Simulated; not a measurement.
The system is TaC.

```
Ta C
1.0
     0.00000    2.22300    2.22300
     2.22300    0.00000    2.22300
     2.22300    2.22300    0.00000
Ta C
1 1
Cartesian
  0.0000 0.0000 0.0000
  2.2230 2.2230 2.2230
```

```yaml
Program: an electronic-structure code
Task: relaxation of cell and atoms
Functional: BLYP
Dispersion: D4
Potentials_or_basis: built-in PAW
Cutoff: "420 eV (not typed: the program's choice for these potentials)"
k_mesh: 10 × 10 × 10
Occupations: fermi-dirac, width 0.05 eV
Spin: no spin polarisation
```

At the start: volume 10.99 Å³/atom.

Q: Where does the relaxation end?

A: It ends after 7 steps and the volume is 11.27 Å³/atom (+2.6 %); space group Fm-3m (No. 225, to 0.05 Å).

Step by step:
| step | energy change (eV) | largest force (eV/Å) | volume (Å³) |
| --- | --- | --- | --- |
| 1 | 0.0000 | 0.0000 | 21.97 |
| 2 | -0.0086 | 0.0000 | 22.84 |
| 3 | -0.0133 | 0.0000 | 22.54 |
| 4 | -0.0133 | 0.0000 | 22.53 |
| 5 | -0.0147 | 0.0000 | 22.53 |
| 6 | -0.0146 | 0.0000 | 22.54 |
| 7 | -0.0146 | 0.0000 | 22.54 |

Final structure:
```
Ta C
1.0
     0.00000    2.24192    2.24192
     2.24192    0.00000    2.24192
     2.24192    2.24192    0.00000
Ta C
1 1
Direct
  0.00000 0.00000 0.00000
  0.50000 0.50000 0.50000
```

Caveat: the plane-wave basis is chosen anew once the cell has moved, so the energies of steps on either side of that aren't comparable; the pressure holds a Pulay correction of +0.3 GPa for the finite cutoff; the PAW data sets come from PBE, with cores solved anew for the run's functional, which leaves a small shift of forces and pressure.

Cost: the BLYP+D4 cell relaxation behind this (2 atoms in its input) took 4.7 s on 2 threads of Arm Neoverse V2, with a peak memory of 0.28 GiB. The command was `dft run input.yaml --threads 2 --pin off --max-ram 5632MiB --backend cpu --events-out ev --progress --plain --runs-dir out`. The host was shared, and the program was a development build.
